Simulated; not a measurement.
**GaN with Mg replacing Ga: do the settings matter for the field gradients?**

Cell: a supercell of GaN (wurtzite type, P6_3mc) built from a COD entry (the entry's cell lengths or inner coordinates differ somewhat from later room-temperature determinations), with all atoms left at the host's positions.

Space group P3m1 (No. 156); a = 6.3600, c = 10.3320 Å, γ = 120.00°.

```
site  Wyckoff  site symmetry       x       y       z
  Mg       1a            3m.  0.0000  0.0000  0.0000
 Ga2       1a            3m.  0.0000  0.0000  0.5000
 Ga3       3d            .m.  0.0000  0.5000  0.0000
 Ga4       3d            .m.  0.0000  0.5000  0.5000
 Ga9       3d            .m.  0.1667  0.8333  0.2500
Ga10       3d            .m.  0.1667  0.8333  0.7500
Ga15       1c            3m.  0.6667  0.3333  0.2500
Ga16       1c            3m.  0.6667  0.3333  0.7500
 N17       1a            3m.  0.0000  0.0000  0.1875
 N18       1a            3m.  0.0000  0.0000  0.6875
 N19       3d            .m.  0.0000  0.5000  0.1875
 N20       3d            .m.  0.0000  0.5000  0.6875
 N25       3d            .m.  0.1667  0.8333  0.4375
 N26       3d            .m.  0.1667  0.8333  0.9375
 N31       1c            3m.  0.6667  0.3333  0.4375
 N32       1c            3m.  0.6667  0.3333  0.9375
```

One atom of each set is listed.

Reference run. Level of theory: DFT, PBE, plane waves and PAW, scalar-relativistic, 420 eV cutoff, Γ-centred 4×4×2 k-points, Fermi–Dirac smearing 0.01 eV, cell charge -1.

Task: The input is changed as follows: `hamiltonian.xc`: pbe → pbesol; `kpoints.mp_grid.grid`: [4, 4, 2] → [6, 6, 3]. What happens to V_zz (10²¹ V/m²) and η?

Result: 

```tsv
site	V_zz reference	η reference	V_zz changed	η changed
Mg	0.10	0.00	0.10	0.00
Ga2	-0.81	0.00	-0.83	0.00
Ga3	1.86	0.40	1.83	0.39
Ga4	-0.73	0.17	-0.74	0.16
Ga9	-1.32	0.19	-1.29	0.16
Ga10	-2.27	0.18	-2.25	0.19
Ga15	0.44	0.00	0.42	0.00
N17	-3.87	0.00	-3.83	0.00
N18	0.049	0.00	0.040	0.00
N20	0.22	0.33	0.22	0.37
N26	-4.62	0.15	-4.57	0.15
N32	0.76	0.00	0.74	0.00
```

The largest change of V_zz is on N26, from -4.62 to -4.57. In per cent, |V_zz| changes by -2 to +1 on Ga, -2 to -1 on N (all sites that start above 0.5). The table leaves out 4 of the 16 sites, with |V_zz| up to 0.92; their tensors move by 0.01 at most along any direction. The statements above cover all sites. SCF iterations: 9 and 9.

On the reference run: The defect repeats with the cell of 32 atoms, so it feels its images: sites between two images don't show the values beside a lone defect, and zeros or small values of η there can come from the images' arrangement. Ga and N carry a gradient in the pure host already, so the values there aren't the defect's effect alone. A uniform background compensates the cell's charge. The cell keeps the host's lattice, where the PBE pressure is 7 GPa (in a charged cell this depends on the convention for the mean potential). The neighbours have not yet relaxed around the defect (largest force 1.9 eV/Å), so a real crystal will differ.

Run times: of two timed runs behind this (inputs of 32 atoms), the shorter took 73 s of wall time and the longer 3.1 min, on one thread of Arm Neoverse V2. Launch command: `dft run input.yaml --threads 1 --pin off --max-ram 3072MiB --backend cpu --events-out ev --progress --plain --runs-dir out`. The machines were shared, and the program was a development build.
